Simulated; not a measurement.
# AgI: strain and displacement

```xyz
4
Lattice="4.5800 0.0000 0.0000 0.0000 4.5800 0.0000 0.0000 0.0000 6.0000" Properties=species:S:1:pos:R:3 pbc="T T T"
Ag    0.0000    0.0000    0.0000
Ag    2.2900    2.2900    0.0000
I     2.2900    0.0000    1.8000
I     0.0000    2.2900    4.2000
```

Atom numbers follow the list: Ag1, Ag2, I3, I4.

The cell comes from COD entry 1509387, which wasn't checked; take it as a given geometry.

No spin–orbit coupling, which matters for the heavy atoms here.

The calculation used DFT, LDA, all-electron LAPW, scalar-relativistic.

The runs use a Γ-centred 6×6×5 k mesh, Fermi–Dirac smearing of 0.02 eV, basis error target 1 meV/atom, no spin polarisation.

The unchanged cell is at -4.03 GPa.

x, y and z are the Cartesian axes of the cell as listed; fractional coordinates follow a strain, and an engineering shear is twice the off-diagonal strain component.

Task: One change gave: energy change +1 meV/atom; stress change (xx, yy, zz, yz, xz, xy) 0.04, 0.04, 0.05, -0.38, -0.38, -0.03 GPa, compression positive; change of the force on I4 (0.054, 0.054, -0.007) eV/Å; gap on the k mesh 1.07 → 1.03 eV. Which change was it?
A. equal xy, yz and zx engineering shear strains of +1 %
B. equal xy, yz and zx engineering shear strains of +2 %
C. equal xy, yz and zx engineering shear strains of -1 %
D. equal xy, yz and zx engineering shear strains of -2 %

Result: B. For equal xy, yz and zx engineering shear strains of -2 %: energy change +1 meV/atom; stress change (xx, yy, zz, yz, xz, xy) 0.04, 0.04, 0.05, 0.39, 0.39, 0.03 GPa, compression positive; change of the force on I4 (-0.049, -0.049, -0.006) eV/Å; gap on the k mesh 1.07 → 1.03 eV. For equal xy, yz and zx engineering shear strains of -1 %: energy change under 1 meV/atom; stress change (xx, yy, zz, yz, xz, xy) 0.01, 0.01, 0.01, 0.19, 0.19, 0.01 GPa, compression positive; change of the force on I4 (-0.025, -0.025, -0.001) eV/Å; gap on the k mesh 1.07 → 1.05 eV. For equal xy, yz and zx engineering shear strains of +1 %: energy change under 1 meV/atom; stress change (xx, yy, zz, yz, xz, xy) 0.01, 0.01, 0.01, -0.19, -0.19, -0.01 GPa, compression positive; change of the force on I3 (-0.026, -0.026, 0.002) eV/Å; gap on the k mesh 1.07 → 1.05 eV.

Timing: 5 timed runs behind this (inputs of 4 atoms) took 1.7 to 1.9 min of wall time each (median 1.8 min), on one thread of Arm Neoverse V1 or Intel Xeon Platinum 8259CL (Skylake/Cascade Lake). Launch command: `dft run input.yaml --threads 1 --pin off --max-ram 4096MiB --backend cpu --events-out ev --progress --plain --runs-dir out`. The hosts were shared, so the times are rough. The program was a development build.
